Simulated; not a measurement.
# Nb4C3: further runs on a relaxed guess, part 2 of 2

The task, for Nb4C3: see how the gap depends on the functional.

DFT PBE, scalar-relativistic, plane waves, PAW. The steps go on from the part before.

**3. Level of theory: LDA**

The input, input.yaml:

```yaml
crystal:
  lattice:
    - [1.5744187654, 0.9089910964, 10.2293629692]
    - [-1.5744187654, 0.9089910964, 10.2293629692]
    - [0.0, -1.8179821977, 10.2293629687]
  atoms:
    - { symbol: Nb, position: [0.3769728563, 0.3769728563, 0.3769728563] }
    - { symbol: Nb, position: [0.6230271437, 0.6230271437, 0.6230271437] }
    - { symbol: Nb, position: [0.1242679618, 0.1242679618, 0.1242679618] }
    - { symbol: Nb, position: [0.8757320382, 0.8757320382, 0.8757320382] }
    - { symbol: C, position: [0.2474184193, 0.2474184193, 0.2474184193] }
    - { symbol: C, position: [0.0, 0.0, 0.0] }
    - { symbol: C, position: [0.7525815807, 0.7525815807, 0.7525815807] }
basis:
  ecutwfc: 420
kpoints:
  mp_grid: { grid: [12, 12, 12] }
  band_path:
    path:
      - [[0.0, 0.0, 0.0], [0.5, 0.5, 0.5], [0.82806915, 0.17193085, 0.5]]
      - [[0.5, -0.17193085, 0.17193085], [0.5, 0.0, 0.0], [0.0, 0.0, 0.0], [0.33596542, -0.33596542, 0.0]]
      - [[0.66403458, 0.0, 0.33596542], [0.5, 0.0, 0.5], [0.0, 0.0, 0.0]]
    npoints: 14
hamiltonian:
  xc: lda
scf:
  occupations: { method: gaussian, width: 0.1 }
  n_extra_bands: 17
output:
  forces: true
  stress: true
  eigenvalues: true
  populations: true
  dos: { projected: true, de: 0.02, nscf_kmesh: { grid: [15, 15, 15] } }
  bader: true
  write_density: true
  write_potential: true
  elf: true
  volumetric_format: npy
```

Command:

```console
dft run input.yaml --threads 1 --pin off --max-ram 2560MiB --backend cpu --events-out ev --progress --plain --runs-dir out
```

Output:

```text
Warning: RAYON_NUM_THREADS=1 ignored (pool sized by the plan → 1); use --threads N
basis.fft_grid_basis auto: the FFT boxes are laid along the combinations [[1, -1, 0], [0, 1, 0], [0, -1, 1]] of the cell's own vectors, 3.149, 10.390 and 3.149 Å long. The dense box has 24×72×24 points. Along the cell's own vectors, as sized, it would have 72×72×72, 9.00 times as many. Of the 12 symmetry operations that the crystal satisfies within crystal.symmetry.tolerance (time reversal apart; of a slab, those that keep its plane) the dense box along the cell's own vectors carries 12, and the one as laid loses 8 of those. basis.fft_grid_basis: typed keeps the cell's own vectors: state it where this run's energies or levels are differenced outside the engine with another run's, or held beside a run that keeps those vectors. Those combinations have planes normal to reciprocal vector 3, as the cell's own vectors have. Each planar average written beside output.write_density, output.write_potential has a row for each plane of the box: 24. The volumetric files lie along those combinations, not along the cell's own vectors: a cube or XSF file states them, and fields.json those of NumPy files.
scf.n_extra_bands = 17 over 32 filled bands (N_el = 64.0): the run solves 49 bands
Engine: dft, x86_64-unknown-linux-gnu
Pseudopotentials: kind: paw
Pseudopotential: Nb, paw, valence charge 13, recommended cutoff 420 eV (normal), Nb.paw
Pseudopotential: C, paw, valence charge 4, recommended cutoff 420 eV (normal), C.paw
Functional definition: SPW92
  exchange = slater_x
  correlation = pw_c
Crystal: 7 atoms, lattice volume = 87.837 Å³
Basis set: ecut = 420 eV, 1703 PW (Γ), FFT grids on a1−a2, a2, −a2+a3
Bands: 49, of which v1, the nominal top of the filled ones, is band 32 counted from 1 (31 counted from 0)
Symmetry: 12 space group operations
Space group: R-3m (ITA 166), of the structure as read, at distance tolerance 4.4e-5 Å
k-points: 189 of 1728
Non-local potential: Nb, projectors of the file, l = 0: 3, l = 1: 2, l = 2: 2, l = 3: 1
Non-local potential: C, projectors of the file, l = 0: 2, l = 1: 2, l = 2: 1
PAW form: soft (Blöchl's): semilocal exchange-correlation on the pseudo side does not see the compensation charge
PAW frozen core: Nb, regenerated for the run's functional, and the local potential with it (the file was generated under x = pbe(κ = 0.804, μ = 0.2195149727645171), c = pbe(β = 0.06672455060314922))
PAW frozen core: C, regenerated for the run's functional, and the local potential with it (the file was generated under x = pbe(κ = 0.804, μ = 0.2195149727645171), c = pbe(β = 0.06672455060314922))
PAW one-centre angular grid: Nb, 590 points (default); XC on 64 Gauss nodes
PAW one-centre angular grid: C, 110 points (default); XC on 64 Gauss nodes
Initial density: superposition of atomic densities (neutral atoms: chi_scale 0, normalization atom), corrected by the library's trained network
Initial wavefunctions: pseudopotential atomic-orbital guess
Functional: x = slater, c = lda
SCF iter   1: F=—  HF=-18503.523535 eV  |F-HF|=—  |Δ(HF+E_count)|=         —  Δρ=8.38e-3  dr2=1.41e-1  ethr=1.77e-3  ⟨swp⟩=5.3  Hψ=37401  notcnv=0  defer=227
preconditioner: auto → Kerker (q_TF=auto, 2.588 Å⁻¹)  [metal: Δε(μ)=0.011 eV  Ē_g=8.712 eV  σ=0.100 eV  W_gap=0.06  n_scr=32 (ndim 8)  ℏωp=22.4 eV  f_vac=0.000  D(μ)=3.19/eV (n_scr^D=32)]
SCF iter   2: F=—  HF=-18503.515857 eV  |F-HF|=—  |Δ(HF+E_count)|=   7.68e-3  Δρ=4.67e-3  dr2=4.82e-2  ethr=2.20e-4  ⟨swp⟩=1.0  Hψ=10773  notcnv=0  defer=305
SCF iter   3: F=—  HF=-18503.511972 eV  |F-HF|=—  |Δ(HF+E_count)|=   3.89e-3  Δρ=5.91e-4  dr2=1.60e-3  ethr=7.52e-5  ⟨swp⟩=1.1  Hψ=7488  notcnv=0  defer=305
SCF iter   4: F=—  HF=-18503.511739 eV  |F-HF|=—  |Δ(HF+E_count)|=   2.33e-4  Δρ=1.77e-4  dr2=4.05e-5  ethr=2.49e-6  ⟨swp⟩=1.9  Hψ=8101  notcnv=0  defer=305
SCF iter   5: F=—  HF=-18503.511729 eV  |F-HF|=—  |Δ(HF+E_count)|=   9.66e-6  Δρ=4.23e-5  dr2=3.12e-6  ethr=6.33e-8  ⟨swp⟩=2.0  Hψ=10227  notcnv=0  defer=313
SCF iter   6: F=—  HF=-18503.511729 eV  |F-HF|=—  |Δ(HF+E_count)|=   7.42e-7  Δρ=1.11e-5  dr2=1.68e-7  ethr=4.88e-9  ⟨swp⟩=2.0  Hψ=9874  notcnv=0  defer=315
SCF iter   7: F=-18503.511729 eV  HF=-18503.511729 eV  |F-HF|=1.66e-9  |Δ(HF+E_count)|=   4.59e-8  Δρ=1.59e-6  dr2=2.82e-9  ethr=1.56e-10  ⟨swp⟩=13.3  Hψ=55889  notcnv=0
SCF 1 converged in 7 iterations: F = -18503.511729 eV  dr2 = 2.82e-9
NSCF: frozen V_eff on 101 k-points
NSCF: frozen V_eff on 344 k-points
SCF converged after 7 iterations
Free energy (F): -18503.511729 eV
Harris-Foulkes:  -18503.511729 eV  (|F-HF|=1.66e-9)
Internal energy: -18503.495853 eV  (E = F + TS)
E sigma→0 (E₀):  -18503.503791 eV
Entropy (-TS):   -0.015876 eV (-2.268 meV/atom)
Fermi energy:    17.371097 eV
--- Per-component energies (eV) ---
  E_band       = -227.385325
  E_kinetic    = 1846.221496
  E_local      = -3093.180177  (includes V_loc(G=0)·N_el)
  E_nonlocal   = 572.341107
  E_hartree    = 970.375880
  E_xc         = -844.123786
  E_vxc        = -1032.753572  (∫ρ·V_xc dr)
  E_paw        = -12131.572729  (= ΣΔE_a)
  E_vpaw       = -460.766536  (= ΣTr[D̂ρ^β])
  E_aug_tail   = 0.000041  (compensation charges beyond the density's cutoff)
  E_ewald      = -5825.448959
  E_core_change = 1.891275  (= ΣΔE_core)
  E_smearing   = -0.015876  (= −TS)
  E_closure    = 0.000000  (closes the sum)
  Σ components = -18503.511729   (vs F -18503.511729, Δ=0.00e0)
--- Forces (eV/Å), atoms counted from 1 ---
  atom   1  Nb     0.00000000    -0.00000000     0.04062099
  atom   2  Nb     0.00000000     0.00000000    -0.04062099
  atom   3  Nb     0.00000000     0.00000000    -0.34221724
  atom   4  Nb     0.00000000    -0.00000000     0.34221724
  atom   5  C      0.00000000     0.00000000    -0.03450615
  atom   6  C      0.00000000    -0.00000000     0.00000000
  atom   7  C      0.00000000    -0.00000000     0.03450615
  max |Σ_I F_I| component: 6.57e-32 eV/Å
--- Stress (GPa, compression-positive) ---
      -11.172218       0.000000       0.000000
        0.000000     -11.172218      -0.000000
        0.000000      -0.000000     -11.044420
  P = ⅓ Tr σ = -11.1296 GPa (-111.296 kbar)
--- Band table (eV; the first three rows and the last of 189) ---
  k-point 0: bands = ["-37.9753", "-37.9349", "-37.3025", "-37.2577", "-14.4645", "-14.1231", "-13.8273", "-13.8273", "-13.7977", "-13.7977", "-13.5597", "-13.2229", "-13.1669", "-13.1669", "-13.1243", "-13.1243", "4.7560", "5.8881", "7.1081", "10.5918", "11.9698", "12.8687", "12.8687", "13.6443", "13.6443", "14.4727", "15.3590", "15.3590", "15.6093", "16.5423", "16.5423", "16.7085", "17.8074", "17.8074", "18.3780", "18.3780", "18.4478", "18.6674", "18.6674", "20.0005", "20.0005", "20.1231", "20.7628", "20.7628", "20.7979", "23.8521", "23.8521", "24.0537", "24.1822"]
  k-point 1: bands = ["-37.9695", "-37.9304", "-37.2971", "-37.2536", "-14.4477", "-14.1237", "-13.8716", "-13.8493", "-13.8406", "-13.8057", "-13.5448", "-13.2420", "-13.1900", "-13.1776", "-13.1665", "-13.1325", "4.8975", "5.9609", "7.0844", "10.7563", "11.8991", "12.9526", "13.0086", "13.3586", "13.6653", "14.5110", "14.8042", "15.2547", "15.5902", "16.3519", "16.7256", "16.8759", "17.6299", "17.6384", "17.7741", "18.3164", "18.8699", "18.9095", "19.3264", "19.8938", "20.1577", "20.1709", "20.9148", "20.9474", "21.1630", "23.5841", "23.7254", "24.4319", "24.4765"]
  k-point 2: bands = ["-37.9537", "-37.9181", "-37.2820", "-37.2425", "-14.4019", "-14.1405", "-13.9931", "-13.9588", "-13.8751", "-13.8287", "-13.5191", "-13.3392", "-13.2756", "-13.2086", "-13.2066", "-13.1552", "5.2900", "6.1387", "6.9952", "11.1699", "11.9352", "12.8495", "13.1433", "13.1696", "13.6980", "13.9005", "14.3885", "15.0352", "15.3798", "15.8954", "16.9218", "17.1265", "17.2380", "17.5796", "17.9302", "18.2834", "19.3253", "19.4288", "19.5959", "20.0145", "20.2746", "20.4289", "21.3884", "21.6168", "21.9120", "23.2779", "23.6612", "24.6301", "25.2260"]
  k-point 188: bands = ["-37.9751", "-37.9351", "-37.3023", "-37.2578", "-14.4436", "-14.1690", "-13.8273", "-13.8273", "-13.7978", "-13.7978", "-13.5029", "-13.2549", "-13.1668", "-13.1668", "-13.1243", "-13.1243", "4.8163", "5.7321", "7.2424", "10.4843", "12.0615", "12.9043", "12.9043", "13.5541", "13.5541", "14.3641", "15.5154", "15.5154", "16.1424", "16.1737", "16.6448", "16.6448", "17.3587", "17.3587", "18.1099", "18.1099", "18.6726", "19.4111", "19.4111", "19.7436", "19.7436", "19.9054", "20.8271", "21.0094", "21.0094", "23.2759", "23.3078", "23.3078", "25.6369"]
--- Löwdin populations: 7 sites ---
  site symbol       q [e]
     0     Nb     12.3495
     1     Nb     12.3495
     2     Nb     12.6610
     3     Nb     12.6610
     4      C      4.5622
     5      C      4.6353
     6      C      4.5622
  spilling = 0.003428 (of n_electrons = 64.000000)
--- Bader charges: 7 sites ---
  site symbol  charge [e]  shift [e]
     0     Nb      1.6719     0.0016
     1     Nb      1.6718     0.0016
     2     Nb      0.8758     0.0007
     3     Nb      0.8758     0.0007
     4      C     -1.7169     0.0015
     5      C     -1.6616     0.0015
     6      C     -1.7169     0.0015
  estimated error of the sums over rays = 5.3e-4 e
```

Wall time 2.3 min (1 thread of AMD EPYC 7R43 (Zen 3), shared host); peak memory 1.1 GiB.

By site:

```tsv
atom	Löwdin electrons	Bader charge (e)	Bader volume (Å³)
Nb1	12.35	+1.67	11.3
Nb2	12.35	+1.67	11.3
Nb3	12.66	+0.88	16.1
Nb4	12.66	+0.88	16.1
C5	4.56	-1.72	10.8
C6	4.64	-1.66	11.4
C7	4.56	-1.72	10.8
```

The Löwdin counts miss 0.22 of the 64 electrons, which the atomic orbitals do not span, so they are no charges.

bands.tsv at the labelled points (eV, zero at the Fermi level; the bands nearest the Fermi level):

```
point  band 29  band 30  band 31  band 32  band 33  band 34  band 35  band 36
    Γ    -1.76    -0.83    -0.83    -0.66     0.44     0.44     1.01     1.01
    T    -1.23    -1.20    -0.73    -0.73    -0.01    -0.01     0.74     0.74
   H2    -1.65    -0.94    -0.94     0.19     1.13     1.67     2.02     2.13
   H0    -1.65    -0.94    -0.94     0.19     1.13     1.67     2.02     2.13
    L    -1.95    -1.49    -0.45     0.14     1.70     1.78     2.15     2.58
    Γ    -1.76    -0.83    -0.83    -0.66     0.44     0.44     1.01     1.01
   S0    -1.65    -0.95    -0.93     0.20     1.11     1.69     1.96     2.24
   S2    -1.65    -0.95    -0.93     0.20     1.11     1.69     1.96     2.24
    F    -2.11    -1.34    -0.58     0.31     1.23     2.32     2.65     2.65
    Γ    -1.76    -0.83    -0.83    -0.66     0.44     0.44     1.01     1.01
```

States per cell in windows of 1 eV, from dos.tsv and pdos.tsv (zero at the Fermi level):

| from | to | total | Nb 4d | C 2p |
| --- | --- | --- | --- | --- |
| -8 | -7 | 0.00 | 0.00 | 0.00 |
| -7 | -6 | 1.05 | 0.45 | 0.44 |
| -6 | -5 | 3.06 | 1.23 | 1.37 |
| -5 | -4 | 7.25 | 3.29 | 3.49 |
| -4 | -3 | 5.72 | 3.03 | 2.46 |
| -3 | -2 | 1.60 | 0.86 | 0.64 |
| -2 | -1 | 3.60 | 2.64 | 0.43 |
| -1 | 0 | 3.74 | 3.01 | 0.53 |
| 0 | 1 | 2.37 | 2.02 | 0.25 |
| 1 | 2 | 4.73 | 3.86 | 0.66 |
| 2 | 3 | 6.27 | 5.11 | 0.86 |
| 3 | 4 | 6.49 | 4.98 | 1.15 |
| 4 | 5 | 2.97 | 1.91 | 0.68 |
| 5 | 6 | 3.01 | 1.62 | 0.73 |

A further 38 or so states lie below the table's range.

Axes a, b and c in the maps are those of this run's conventional cell (a, b, c = 3.149, 3.149, 30.688 Å).

Density in a lattice plane of the grid's cell (edges 3.15 and 30.69 Å, at 0.000 of the third edge), which holds Nb and C.

Values in e/Å³, 12 rows by 6 columns:
```
0.26 0.28 0.42 0.56 0.42 0.28
0.24 0.21 0.17 0.16 0.17 0.21
1.71 1.33 0.43 0.25 0.43 1.33
0.19 0.23 0.39 0.54 0.39 0.23
0.28 0.28 0.42 0.57 0.42 0.28
0.12 0.14 0.17 0.19 0.17 0.14
0.28 0.28 0.42 0.57 0.42 0.28
0.19 0.23 0.39 0.54 0.39 0.23
1.71 1.33 0.43 0.25 0.43 1.33
0.24 0.21 0.17 0.16 0.17 0.21
0.26 0.28 0.42 0.56 0.42 0.28
1.69 1.30 0.40 0.21 0.40 1.30
```
Columns run along the first of these edges and rows up along the second, over one cell in 6 and 12 even steps from the bottom left corner. Atoms in the plane (fractional): Nb at (0.00, 0.38), Nb at (0.00, 0.62), Nb at (0.00, 0.12), Nb at (0.00, 0.88), C at (0.00, 0.25), C at (0.00, 0.00), C at (0.00, 0.75).

ELF in the same plane.

Ten even steps from '0' (0.00) to '9' (0.69):
```
322522
954945
852525
632523
098389
322422
744944
963846
532423
665456
532423
964836
744944
322422
098389
632523
852525
954945
322522
098389
```
Columns run along the first of these edges and rows up along the second, over one cell in 6 and 20 even steps from the bottom left corner. Atoms in the plane (fractional): Nb at (0.00, 0.38), Nb at (0.00, 0.62), Nb at (0.00, 0.12), Nb at (0.00, 0.88), C at (0.00, 0.25), C at (0.00, 0.00), C at (0.00, 0.75).

Both are smooth fields of the valence electrons: close to the nuclei they are not physical.

Outside the cores ELF peaks at 0.79 in the shell around C, 0.7 Å from C; 0.79 beside C, off the lines to its neighbours, 0.8 Å from C; 0.56 beside Nb, off the lines to its neighbours, 1.7 Å from Nb.

**4. Comparison of the levels of theory**

```tsv
level	gap (eV)	pressure (GPa)	CPU time	against the first
PBE	0.00	0.0	3.2 min	× 1
r2SCAN	0.00	-0.7	4.4 min	× 1.3
LDA	0.00	-11.1	2.3 min	× 0.72
```

All at the geometry relaxed with the first.

**5. Outcome**

This closing draws on all 2 parts.

| quantity | value |
| --- | --- |
| gap (r2SCAN) | none (metal) |
| states at the Fermi level (r2SCAN) | 2.80 per eV per cell |
| Bader charges (r2SCAN) | Nb +0.97 to +1.83, C -1.89 to -1.82 e |
| gap (LDA) | none (metal) |
| states at the Fermi level (LDA) | 3.03 per eV per cell |
| Bader charges (LDA) | Nb +0.88 to +1.67, C -1.72 to -1.66 e |

All levels find a metal. At this fixed cell LDA gives -11.1 GPa, so it would relax to a smaller volume.
